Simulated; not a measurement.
YZn: changes ranked by their effect on the pressure

```xyz
2
Lattice="3.5624 0.0000 0.0000 0.0000 3.5624 0.0000 0.0000 0.0000 3.5624" Properties=species:S:1:pos:R:3 pbc="T T T"
Y     0.0000    0.0000    0.0000
Zn    1.7812    1.7812    1.7812
```

Atoms are numbered in the order listed.

The conventional cell has a = 3.562 Å, b = 3.562 Å, c = 3.562 Å, α = 90.00°, β = 90.00°, γ = 90.00°. Y (atom 1) is surrounded by 8 Zn at 3.09 Å. Around Zn (atom 2) lie 8 Y at 3.09 Å.

Structure from Materials Project entry mp-2516 (possibly hypothetical), not relaxed further.

Spin polarisation is left out, and whether a magnetic state lies lower isn't shown here.

The calculation used DFT, PBEsol, all-electron LAPW, scalar-relativistic.

Sampling and basis: a Γ-centred 10×10×10 k mesh, Fermi–Dirac smearing of 0.05 eV, basis error target 0.5 meV/atom, no spin polarisation.

In this reference run the pressure is -2.2 GPa (positive in compression). Each change below is made alone, on the same k mesh, with fractional coordinates held unless an atom is moved; x, y and z are the Cartesian axes.

Q: One change shifts the pressure by +2.3 GPa. Which?
A. volume scaled by 1.02
B. atom 2 (Zn) moved by (0.0000, 0.0000, 0.1200) Å
C. functional r2scan
D. x and y strained by -4 %, z held
E. no relativity
F. volume scaled by 0.98

A: C. The others give: volume scaled by 1.02, -1.1 GPa; no relativity, +0.8 GPa; x and y strained by -4 %, z held, +5.5 GPa; atom 2 (Zn) moved by (0.0000, 0.0000, 0.1200) Å, +0.2 GPa; volume scaled by 0.98, +1.2 GPa.

Run times: 7 timed runs behind this (inputs of 2 atoms) took 13 s to 1.8 min of wall time each (median 29 s), on one thread of Arm Neoverse N1 (where recorded). Launch command: `dft run input.yaml --threads 1 --pin off --max-ram 2048MiB --backend cpu --events-out ev --progress --plain --runs-dir out`. Some hosts were shared, so the times are rough. The program was a development build.
